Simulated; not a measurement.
KTaF₆: field gradients at two levels of theory

Cell: a computed structure from the Materials Project (it need not be an observed phase), atoms as given.

Space group P-4c2 (No. 116); a = 5.2320, c = 9.6523 Å.

| site | Wyckoff | site symmetry | x | y | z |
| --- | --- | --- | --- | --- | --- |
| K | 2c | -4.. | 0.0000 | 0.0000 | 0.0000 |
| Ta | 2b | 2.22 | 0.5000 | 0.5000 | 0.2500 |
| F5 | 4e | ..2 | 0.2405 | 0.2405 | 0.2500 |
| F9 | 8j | 1 | 0.3154 | 0.6823 | 0.1109 |

One atom of each set is listed.

First run. Computed with an electronic-structure code: DFT, PBE, plane waves and PAW, scalar-relativistic, 420 eV cutoff, Γ-centred 4×4×2 k-points, Fermi–Dirac smearing 0.02 eV.

```tsv
site	V_zz (10²¹ V/m²)	η
K	0.65	0.00
Ta	-3.59	0.73
F5	4.05	0.29
F9	4.32	0.13
```

Second run. The same atoms and settings, except that spin–orbit coupling is included (fully relativistic PAW files).

Task: Given the first result, estimate the second.

Result: 

| site | V_zz | η | change of V_zz |
| --- | --- | --- | --- |
| K | 0.64 | 0.00 | -0.01 |
| Ta | -3.61 | 0.72 | -0.02 |
| F5 | 4.11 | 0.28 | +0.06 |
| F9 | 4.38 | 0.13 | +0.06 |

The largest change of V_zz is on F9, from 4.32 to 4.38. In per cent, |V_zz| changes by 0 on K, 0 on Ta, +1 on F (all sites that start above 0.5).

With these PAW files V_zz is typically within 2 to 3 % of all-electron values, but misses above 10 % occur on Ta.

Time and hardware: of two timed runs behind this (inputs of 16 atoms), the shorter took 24 s of wall time and the longer 4.8 min, on one thread of Arm Neoverse V2. Launch command: `dft run input.yaml --threads 1 --pin off --max-ram 2560MiB --backend cpu --events-out ev --progress --plain --runs-dir out`. The hosts were shared, so the times are rough. The program was a development build.
